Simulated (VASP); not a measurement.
# CsBr (Pm-3m) in VASP: notebook

One crystal, CsBr, is run at these levels: PBE; tasks: single point.

Everything below comes from runs of VASP 6.6.1. Logs are shortened: lines on timing, memory, paths and dates and some standing lists are left out, and cuts for length are marked.

### Step 1. The structure

Symmetry: Pm-3m, No. 221, cubic system. Conventional cell: a = 4.326 Å, b = 4.326 Å, c = 4.326 Å, α = 90.00°, β = 90.00°, γ = 90.00°. Cs (site symmetry m-3m) is surrounded by 8 Br at 3.75 Å. Br (site symmetry m-3m) is surrounded by 8 Cs at 3.75 Å.

The cell comes from a database or a generator and needn't be the stable form of this composition.

### Step 2. Single point, PBE

The input, INCAR:

```
SYSTEM = CsBr
PREC     = Accurate       ! precision mode
ENCUT    = 300            ! plane-wave cutoff, eV
EDIFF    = 1E-6           ! SCF threshold, eV
ISMEAR   = 0              ! smearing method
SIGMA    = 0.05           ! smearing width, eV
LREAL    = .FALSE.        ! projectors in reciprocal space
LASPH    = .TRUE.         ! aspherical terms in the spheres
NELM     = 100            ! most SCF steps
ALGO     = Normal         ! electronic algorithm
ISIF     = 2              ! what is computed and relaxed
LWAVE    = .FALSE.        ! write WAVECAR
LCHARG   = .FALSE.        ! write CHGCAR
GGA      = PE             ! functional
ADDGRID  = .FALSE.
```

The input, KPOINTS:

```
regular mesh
0
G
  8 8 8
  0 0 0
```

The input, POSCAR:

```
CsBr
1.0
    4.3256222200      0.0000000000      0.0000000000
    0.0000000000      4.3256222200      0.0000000000
    0.0000000000      0.0000000000      4.3256222200
Cs Br
1 1
Direct
    0.0000000000      0.0000000000      0.0000000000
    0.5000000000      0.5000000000      0.5000000000
```

Potentials or basis: VASP PAW PBE potentials, release 64 (Cs_sv, Br).

Run with:

```console
cat potpaw_PBE.64/Cs_sv/POTCAR potpaw_PBE.64/Br/POTCAR > POTCAR
mpirun -np 1 vasp_std > vasp.out
```

OUTCAR:

```text
SYSTEM = CsBr
   PREC = Accurate
   ENCUT = 300
   EDIFF = 1E-6
   ISMEAR = 0
   LREAL = .FALSE.
   LASPH = .TRUE.
   NELM = 100
   ISIF = 2
   GGA = PE

 Found     35 irreducible k-points:

 Following reciprocal coordinates:
            Coordinates               Weight
  0.000000  0.000000  0.000000      1.000000
  0.125000  0.000000  0.000000      6.000000
  0.250000  0.000000  0.000000      6.000000
  0.375000  0.000000  0.000000      6.000000
  0.500000  0.000000  0.000000      3.000000
  0.125000  0.125000  0.000000     12.000000
   k-points           NKPTS =     35   k-points in BZ     NKDIM =     35   number of bands    NBANDS=     12
   number of dos      NEDOS =    301   number of ions     NIONS =      2
   total plane-waves  NPLWV =  13824
   dimension x,y,z NGX =    24 NGY =   24 NGZ =   24
   dimension x,y,z NGXF=    48 NGYF=   48 NGZF=   48
   ions per type =               1   1
   NGX,Y,Z   is equivalent  to a cutoff of   9.22,  9.22,  9.22 a.u.
   NGXF,Y,Z  is equivalent  to a cutoff of  18.45, 18.45, 18.45 a.u.
 SYSTEM =  CsBr
   PREC   = accura    normal or accurate (medium, high low for compatibility)
   ISTART =      0    job   : 0-new  1-cont  2-samecut
   ICHARG =      2    charge: 1-file 2-atom 10-const
   ISPIN  =      1    spin polarized calculation?
   LNONCOLLINEAR =      F non collinear calculations
   LSORBIT =      F    spin-orbit coupling
   LASPH  =      T    aspherical Exc in radial PAW
   ENCUT  =  300.0 eV  22.05 Ry    4.70 a.u.   6.11  6.11  6.11*2*pi/ulx,y,z
   NELM   =    100;   NELMIN=  2; NELMDL= -5     # of ELM steps
   EDIFF  = 0.1E-05   stopping-criterion for ELM
   LREAL  =      F    real-space projection
   EDIFFG = 0.1E-04   stopping-criterion for IOM
   NSW    =      0    number of steps for IOM
   IBRION =     -1    ionic relax: 0-MD 1-quasi-New 2-CG
   NFREE  =      0    steps in history (QN), initial steepest desc. (CG)
   ISIF   =      2    stress and relaxation
   ISYM   =      2    0-nonsym 1-usesym 2-fastsym
   POTIM  = 0.5000    time-step for ionic-motion
   TEBEG  =    0.0;   TEEND  =   0.0 temperature during run
   PSTRESS=    0.0 pullay stress
   NELECT =      16.0000    total number of electrons
   NUPDOWN=      -1.0000    fix difference up-down
   EMIN   =  10.00;   EMAX   =-10.00  energy-range for DOS
   EFERMI =   0.00;   METHOD = LEGACY
   ISMEAR =     0;   SIGMA  =   0.05  broadening in eV -4-tet -1-fermi 0-gaus
   EFERMI_NEDOS =   21; number of points for ismear=-14 and -15
   IALGO  =     38    algorithm
   IMIX   =      4    mixing-type and parameters
     AMIX     =   0.40;   BMIX     =  1.00
     AMIX_MAG =   1.60;   BMIX_MAG =  1.00
  volume/ion in A,a.u.               =      40.47       273.09
  Fermi-wavevector in a.u.,A,eV,Ry     =   0.953673  1.802181 12.374397  0.909493
  Thomas-Fermi vector in A             =   2.082350
   LORBIT       =      0    0 simple, 1 ext, 2 COOP (PROOUT), +10 PAW based schemes
   GGA     = PE    functional components
   LHFCALC =     F    Hartree Fock is set to
   AEXX    =    0.0000 exact exchange contribution
   IVDW    =     0    specifies the selected vdW correction
   LEPSILON=     F    determine dielectric tensor
   LRPA    =     F    only Hartree local field effects (RPA)
 non-spin polarized calculation
 Gauss-broadening in eV      SIGMA  =   0.05
  energy-cutoff  :      300.00
  volume of cell :       80.94
 maximum number of plane-waves:       972
   NGX = 13   NGY = 13   NGZ = 13

 number of electron      15.9999997 magnetization

 Free energy of the ion-electron system (eV)
  ---------------------------------------------------
  ext. energy  EPLUGINS =         0.00000000
  ---------------------------------------------------
  free energy    TOTEN  =        -6.01692745 eV

  energy without entropy =       -6.01692745  energy(sigma->0) =       -6.01692745

 E-fermi :  -0.1976     XC(G=0):  -7.9527

 val. band max:       -0.4281424713   @ k =   0.5000   0.5000   0.0000
 cond. band min:       3.9785405995   @ k =   0.0000   0.0000   0.0000
 fundamental gap:      4.4066830708
 Fermi energy:        -0.1976006601

 k-point     1 :       0.0000    0.0000    0.0000
  band No.  band energies     occupation
      1     -20.2475      2.00000
      2     -12.7679      2.00000
      3      -6.8544      2.00000
      4      -6.8544      2.00000
      5      -6.8544      2.00000
      6      -0.4380      2.00000
      7      -0.4380      2.00000
      8      -0.4380      2.00000
      9       3.9785      0.00000
     10       4.5070      0.00000
     11       4.5070      0.00000
     12       8.6031      0.00000

 k-point     2 :       0.1250    0.0000    0.0000
  band No.  band energies     occupation
      1     -20.2406      2.00000
      2     -12.7691      2.00000
      3      -6.9134      2.00000
      4      -6.8407      2.00000
      5      -6.8407      2.00000
      6      -0.6767      2.00000
      7      -0.4647      2.00000
      8      -0.4647      2.00000
      9       4.3532      0.00000
     10       4.6053      0.00000
     11       4.8448      0.00000
     12       8.5108      0.00000

 k-point     3 :       0.2500    0.0000    0.0000
  band No.  band energies     occupation
      1     -20.2238      2.00000
      2     -12.7727      2.00000
      3      -7.0473      2.00000
      4      -6.8072      2.00000
      5      -6.8072      2.00000
      6      -1.1571      2.00000
      7      -0.5307      2.00000
      8      -0.5307      2.00000
      9       4.8839      0.00000
     10       5.2474      0.00000
     11       5.7127      0.00000
     12       8.3685      0.00000

 k-point     4 :       0.3750    0.0000    0.0000
  band No.  band energies     occupation
      1     -20.2068      2.00000
      2     -12.7773      2.00000
      3      -7.1702      2.00000
      4      -6.7730      2.00000
      5      -6.7730      2.00000
      6      -1.5545      2.00000
      7      -0.5988      2.00000
      8      -0.5988      2.00000
      9       5.2641      0.00000
     10       6.2352      0.00000
     11       6.7213      0.00000
     12       8.3380      0.00000

 k-point     5 :       0.5000    0.0000    0.0000
  band No.  band energies     occupation
      1     -20.1999      2.00000
      2     -12.7796      2.00000
      3      -7.2181      2.00000
      4      -6.7587      2.00000
      5      -6.7587      2.00000
      6      -1.7029      2.00000
      7      -0.6276      2.00000
      8      -0.6276      2.00000
      9       5.4843      0.00000
     10       6.7400      0.00000
     11       7.1796      0.00000
     12       7.8954      0.00000

 k-point     6 :       0.1250    0.1250    0.0000
  band No.  band energies     occupation
      1     -20.2338      2.00000
      2     -12.7680      2.00000
      3      -6.9399      2.00000
      4      -6.8713      2.00000
      5      -6.8277      2.00000
      6      -0.7900      2.00000
      7      -0.5530      2.00000
      8      -0.4832      2.00000
      9       4.6481      0.00000
     10       4.8118      0.00000
     11       5.0582      0.00000
     12       8.2086      0.00000

 [... further k-points ...]

------------------------ aborting loop because EDIFF is reached ----------------------------------------

  FORCE on cell =-STRESS in cart. coord.  units (eV):
  Direction    XX          YY          ZZ          XY          YZ          ZX
  --------------------------------------------------------------------------------------
  -------------------------------------------------------------------------------------
  Total        0.3088461      0.3088461      0.3088461      0.0000000      0.0000000      0.0000000
  in kB        6.1137406      6.1137406      6.1137406      0.0000000      0.0000000      0.0000000
  external PRESSURE =       6.1137406 kB  Pullay stress =       0.0000000 kB

 VOLUME and BASIS-vectors are now :
 -----------------------------------------------------------------------------
  energy-cutoff  :      300.00
  volume of cell :       80.94
      direct lattice vectors                 reciprocal lattice vectors
     4.325622220  0.000000000  0.000000000     0.231180614  0.000000000  0.000000000
     0.000000000  4.325622220  0.000000000     0.000000000  0.231180614  0.000000000
     0.000000000  0.000000000  4.325622220     0.000000000  0.000000000  0.231180614

 POSITION                                       TOTAL-FORCE (eV/Angst)
 -----------------------------------------------------------------------------------
      0.00000      0.00000      0.00000         0.000000      0.000000      0.000000
      2.16281      2.16281      2.16281         0.000000      0.000000      0.000000
 -----------------------------------------------------------------------------------
    total drift:                                0.000000      0.000000     -0.000000

  FREE ENERGIE OF THE ION-ELECTRON SYSTEM (eV)
  ---------------------------------------------------
  free  energy   TOTEN  =        -6.0169274526 eV

  energy  without entropy=       -6.0169274526  energy(sigma->0) =       -6.01692745
```

It took 9.1 s on 1 thread of AMD EPYC 7R13 (Zen 3), shared host; peak memory 0.11 GiB.

The run converged, but some of its settings lie outside the range that counts as converged, so its numbers aren't taken as properties of the crystal.

What came out:

* Free energy: -6.0169 eV
* Pressure: 0.6 GPa
* Band gap on the k mesh: 4.41 eV, indirect (least direct gap 4.42 eV)

Caveat: spin-orbit coupling is left out, which moves the levels of the heavy elements.

### Step 3. Single point, PBE

INCAR: that of step 2 with these lines changed.

```diff
@@ -2,3 +2,3 @@
 PREC     = Accurate       ! precision mode
-ENCUT    = 300            ! plane-wave cutoff, eV
+ENCUT    = 350            ! plane-wave cutoff, eV
 EDIFF    = 1E-6           ! SCF threshold, eV
```

KPOINTS is that of step 2.

POSCAR is that of step 2.

Potentials or basis: VASP PAW PBE potentials, release 64 (Cs_sv, Br).

Run with:

```console
cat potpaw_PBE.64/Cs_sv/POTCAR potpaw_PBE.64/Br/POTCAR > POTCAR
mpirun -np 1 vasp_std > vasp.out
```

OUTCAR:

```text
SYSTEM = CsBr
   PREC = Accurate
   ENCUT = 350
   EDIFF = 1E-6
   ISMEAR = 0
   LREAL = .FALSE.
   LASPH = .TRUE.
   NELM = 100
   ISIF = 2
   GGA = PE

 Found     35 irreducible k-points:

 Following reciprocal coordinates:
            Coordinates               Weight
  0.000000  0.000000  0.000000      1.000000
  0.125000  0.000000  0.000000      6.000000
  0.250000  0.000000  0.000000      6.000000
  0.375000  0.000000  0.000000      6.000000
  0.500000  0.000000  0.000000      3.000000
  0.125000  0.125000  0.000000     12.000000
   k-points           NKPTS =     35   k-points in BZ     NKDIM =     35   number of bands    NBANDS=     12
   number of dos      NEDOS =    301   number of ions     NIONS =      2
   total plane-waves  NPLWV =  21952
   dimension x,y,z NGX =    28 NGY =   28 NGZ =   28
   dimension x,y,z NGXF=    56 NGYF=   56 NGZF=   56
   ions per type =               1   1
   NGX,Y,Z   is equivalent  to a cutoff of  10.76, 10.76, 10.76 a.u.
   NGXF,Y,Z  is equivalent  to a cutoff of  21.52, 21.52, 21.52 a.u.
 SYSTEM =  CsBr
   PREC   = accura    normal or accurate (medium, high low for compatibility)
   ISTART =      0    job   : 0-new  1-cont  2-samecut
   ICHARG =      2    charge: 1-file 2-atom 10-const
   ISPIN  =      1    spin polarized calculation?
   LNONCOLLINEAR =      F non collinear calculations
   LSORBIT =      F    spin-orbit coupling
   LASPH  =      T    aspherical Exc in radial PAW
   ENCUT  =  350.0 eV  25.72 Ry    5.07 a.u.   6.60  6.60  6.60*2*pi/ulx,y,z
   NELM   =    100;   NELMIN=  2; NELMDL= -5     # of ELM steps
   EDIFF  = 0.1E-05   stopping-criterion for ELM
   LREAL  =      F    real-space projection
   EDIFFG = 0.1E-04   stopping-criterion for IOM
   NSW    =      0    number of steps for IOM
   IBRION =     -1    ionic relax: 0-MD 1-quasi-New 2-CG
   NFREE  =      0    steps in history (QN), initial steepest desc. (CG)
   ISIF   =      2    stress and relaxation
   ISYM   =      2    0-nonsym 1-usesym 2-fastsym
   POTIM  = 0.5000    time-step for ionic-motion
   TEBEG  =    0.0;   TEEND  =   0.0 temperature during run
   PSTRESS=    0.0 pullay stress
   NELECT =      16.0000    total number of electrons
   NUPDOWN=      -1.0000    fix difference up-down
   EMIN   =  10.00;   EMAX   =-10.00  energy-range for DOS
   EFERMI =   0.00;   METHOD = LEGACY
   ISMEAR =     0;   SIGMA  =   0.05  broadening in eV -4-tet -1-fermi 0-gaus
   EFERMI_NEDOS =   21; number of points for ismear=-14 and -15
   IALGO  =     38    algorithm
   IMIX   =      4    mixing-type and parameters
     AMIX     =   0.40;   BMIX     =  1.00
[... 22 lines left out ...]
  ---------------------------------------------------
  ext. energy  EPLUGINS =         0.00000000
  ---------------------------------------------------
  free energy    TOTEN  =        -6.01626373 eV

  energy without entropy =       -6.01626373  energy(sigma->0) =       -6.01626373

 E-fermi :  -0.1983     XC(G=0):  -7.9530

 val. band max:       -0.4286493548   @ k =   0.5000   0.5000   0.0000
 cond. band min:       3.9778515844   @ k =   0.0000   0.0000   0.0000
 fundamental gap:      4.4065009392
 Fermi energy:        -0.1982968933

 k-point     1 :       0.0000    0.0000    0.0000
  band No.  band energies     occupation
      1     -20.2487      2.00000
      2     -12.7679      2.00000
      3      -6.8546      2.00000
      4      -6.8546      2.00000
      5      -6.8546      2.00000
      6      -0.4384      2.00000
      7      -0.4384      2.00000
      8      -0.4384      2.00000
      9       3.9779      0.00000
     10       4.5067      0.00000
     11       4.5067      0.00000
     12       8.6026      0.00000
[... 61 lines left out ...]
 k-point     6 :       0.1250    0.1250    0.0000
  band No.  band energies     occupation
      1     -20.2350      2.00000
      2     -12.7680      2.00000
      3      -6.9401      2.00000
      4      -6.8715      2.00000
      5      -6.8280      2.00000
      6      -0.7905      2.00000
      7      -0.5534      2.00000
      8      -0.4837      2.00000
      9       4.6474      0.00000
     10       4.8114      0.00000
     11       5.0578      0.00000
     12       8.2084      0.00000

 [... further k-points ...]

------------------------ aborting loop because EDIFF is reached ----------------------------------------

  FORCE on cell =-STRESS in cart. coord.  units (eV):
  Direction    XX          YY          ZZ          XY          YZ          ZX
  --------------------------------------------------------------------------------------
  -------------------------------------------------------------------------------------
  Total        0.3066254      0.3066254      0.3066254      0.0000000      0.0000000      0.0000000
  in kB        6.0697796      6.0697796      6.0697796      0.0000000      0.0000000      0.0000000
  external PRESSURE =       6.0697796 kB  Pullay stress =       0.0000000 kB

 VOLUME and BASIS-vectors are now :
 -----------------------------------------------------------------------------
  energy-cutoff  :      350.00
  volume of cell :       80.94
      direct lattice vectors                 reciprocal lattice vectors
     4.325622220  0.000000000  0.000000000     0.231180614  0.000000000  0.000000000
     0.000000000  4.325622220  0.000000000     0.000000000  0.231180614  0.000000000
     0.000000000  0.000000000  4.325622220     0.000000000  0.000000000  0.231180614

 POSITION                                       TOTAL-FORCE (eV/Angst)
 -----------------------------------------------------------------------------------
      0.00000      0.00000      0.00000         0.000000      0.000000      0.000000
      2.16281      2.16281      2.16281         0.000000      0.000000      0.000000
 -----------------------------------------------------------------------------------
    total drift:                                0.000000      0.000000      0.000000

  FREE ENERGIE OF THE ION-ELECTRON SYSTEM (eV)
  ---------------------------------------------------
  free  energy   TOTEN  =        -6.0162637327 eV

  energy  without entropy=       -6.0162637327  energy(sigma->0) =       -6.01626373
```

OSZICAR:

```text
N       E                     dE             d eps       ncg     rms          rms(c)
DAV:   1     0.800861220622E+02    0.80086E+02   -0.53379E+03   840   0.835E+02
DAV:   2    -0.867418941614E+00   -0.80954E+02   -0.76828E+02  1344   0.159E+02
DAV:   3    -0.623861746668E+01   -0.53712E+01   -0.53563E+01  1016   0.470E+01
DAV:   4    -0.628614284304E+01   -0.47525E-01   -0.47511E-01  1008   0.543E+00
DAV:   5    -0.628653060433E+01   -0.38776E-03   -0.38773E-03  1036   0.477E-01    0.180E+00
DAV:   6    -0.605166158711E+01    0.23487E+00   -0.35449E-01   936   0.304E+00    0.111E+00
DAV:   7    -0.601305741512E+01    0.38604E-01   -0.17769E-01  1048   0.218E+00    0.594E-01
DAV:   8    -0.601581410836E+01   -0.27567E-02   -0.11790E-02   960   0.766E-01    0.924E-02
DAV:   9    -0.601619950253E+01   -0.38539E-03   -0.21153E-03  1008   0.282E-01    0.771E-02
DAV:  10    -0.601625807045E+01   -0.58568E-04   -0.14529E-04   980   0.974E-02    0.120E-02
DAV:  11    -0.601626389271E+01   -0.58223E-05   -0.31795E-05  1000   0.345E-02    0.450E-03
DAV:  12    -0.601626373274E+01    0.15996E-06   -0.64328E-06   996   0.158E-02
   1 F= -.60162637E+01 E0= -.60162637E+01  d E =-.117130E-12
```

stdout:

```text
POSCAR found type information on POSCAR CsBr
 POSCAR found :  2 types and       2 ions
 scaLAPACK will be used
 LDA part: xc-table for (Slater+PW92), standard interpolation
 POSCAR, INCAR and KPOINTS ok, starting setup
 FFT: planning ... GRIDC
 FFT: planning ... GRID_SOFT
 FFT: planning ... GRID
 WAVECAR not read
 entering main loop
```

It took 15 s on 1 thread of AMD EPYC 7R13 (Zen 3), shared host; peak memory 0.13 GiB.

These settings aren't checked as converged: the numbers below hold their error.

Results:

```yaml
Free_energy: -6.0163 eV
Pressure: 0.6 GPa
Band_gap_on_the_k_mesh: 4.41 eV, indirect (least direct gap 4.42 eV)
```

Caveat: spin-orbit coupling is left out, which moves the levels of the heavy elements.

### Step 4. For comparison

An earlier run on the cell as given: functional PBE; potentials or basis VASP PAW PBE potentials, release 64 (Cs_sv, Br); cutoff 520 eV; k mesh 6 × 6 × 6; occupations fermi-dirac, width 0.05 eV; no spin polarisation.

- Pressure: 0.6 GPa
- Band gap on the k mesh: 4.41 eV, indirect (least direct gap 4.42 eV)
